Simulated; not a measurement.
# MnSe (R-3m): a single-point run

Wanted: a converged single-point run for MnSe (R-3m), and a check of what comes out. The structure is shown as the input types it.

The COD entry's cell or inner coordinates are ideal or old and differ from later refinements, so a difference from it is no clean test against experiment.

Method: DFT PBE, scalar-relativistic, plane waves, PAW.

2 further runs of the same task are left out: 2 that didn't finish. Runs told in other sessions of the task aren't counted.

**1. The structure to begin with**

The structure is trigonal, space group R-3m (No. 166). Conventional cell: a = 3.824 Å, b = 3.824 Å, c = 9.316 Å, α = 90.00°, β = 90.00°, γ = 120.00°. Around Mn (site symmetry -3m) lie 6 Se at 2.70 Å. Se (site symmetry -3m) is surrounded by 6 Mn at 2.70 Å.

Structure file:

```
Mn Se
1.0
     0.00000    2.70371    2.70371
     2.70371    0.00000    2.70371
     5.38837    5.38837    0.01906
Mn Se
2 2
Direct
  0.00000 0.00000 0.00000
  0.00000 0.00000 0.50000
  0.50000 0.50000 0.25000
  0.50000 0.50000 0.75000
```

**2. Input and run**

Contents of input.yaml:

```yaml
crystal:
  lattice:
    - [1.256631196706e-11, 2.703710759213, 2.703710759187]
    - [2.703710759213, 1.256631196706e-11, 2.703710759187]
    - [5.388365721033, 5.388365721033, 0.01905579731658]
  atoms:
    - { symbol: Mn, position: [0.0, 0.0, 0.0], spin: 5.0 }
    - { symbol: Se, position: [0.500000001, 0.500000001, 0.2499999985] }
    - { symbol: Mn, position: [0.0, 0.0, 0.5], spin: -5.0 }
    - { symbol: Se, position: [0.499999999, 0.499999999, 0.7500000015] }
basis:
  ecutwfc: 420
  ecutrho_ratio: 4
kpoints:
  mp_grid: { grid: [10, 10, 5] }
hamiltonian:
  xc: pbe
scf:
  occupations: { method: gaussian, width: 0.05 }
  mixing: { algorithm: anderson, beta: 0.001, ndim: 1 }
  max_iter: 75
output:
  forces: true
  stress: true
magnetization:
  spin_polarized: true
```

Run with:

```
$ dft run input.yaml --threads 4 --pin off --max-ram 7168MiB --backend cpu --events-out ev --progress --plain --runs-dir out
```

**Question.** How will this run end, and is anything wrong with its input?

This run ends as converged, with warnings (anti translation declined, stability check not made). Its log warns: «the translation (0, 0, 0.5) carries every atom to within crystal.symmetry.tolerance of an atom of its element with the starting moment reversed ...»

In the input, scf.mixing.algorithm is anderson; scf.mixing.beta is 0.001; scf.mixing.ndim is 1. The risk: mixing too weak. The residual crept for many cycles and then fell at once, which so weak a step can't do by itself: the program changed its mixing. Several mixing settings were changed at once, so this run can't tell how much each is to blame.

Run again and compare: delete scf.mixing.algorithm, scf.mixing.beta and scf.mixing.ndim (the default then holds).

Time and hardware: of two timed runs behind this (inputs of 4 atoms), the shorter needed 47 s of wall time and the longer 51 s, on 4 threads of Arm Neoverse V2. The hosts were shared, so the times are rough. The program was a development build.
